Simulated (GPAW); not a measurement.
Crystal: GaAs.

```
As Ga
1.0
     3.99359    0.00000    0.00000
    -1.99680    3.45855    0.00000
     0.00000    0.00000    6.58611
As Ga
2 2
Cartesian
  1.9968 1.1529 5.7564
  0.0000 2.3057 2.4633
  1.9968 1.1529 3.2929
  0.0000 2.3057 6.5860
```

Measurements of this composition are mostly on another form, of space group No. 216.

Base run:

- Program: GPAW 26.7.0
- Functional: GLLB-SC
- Potentials or basis: the program's PAW data sets (release 1.2.1) made for this functional
- Cutoff: 500 eV
- Basis: pw
- k mesh: 6 × 6 × 4
- Occupations: fermi-dirac, width 0.001 eV
- Spin: no spin polarisation

Its results: band gap on the k mesh, kohn-sham part alone 0.74 eV, direct; electronic dielectric tensor (diagonal) 11.12, 11.12, 11.24.

Question: The run is repeated on the same cell with these changes: functional from GLLB-SC to LDA. What comes out?

Answer: Band gap on the k mesh 0.31 eV, direct; electronic dielectric tensor (diagonal) 23.15, 23.15, 15.77.

Caveats: the long-wavelength limit can be off by a per cent or two; an odd mesh through Γ misses points on the zone boundary, where band edges often lie; a model potential gives levels but no total energy (some runs); response on these states lacks terms of the Hamiltonian (some runs); the gap is small at this level, which inflates the dielectric constant (some runs).

Cost: of two timed runs behind this (inputs of 4 atoms), the shorter needed 8.1 min of wall time and the longer 8.3 min, on one thread of Arm Neoverse V1. The hosts were shared with other jobs, which can slow a run.
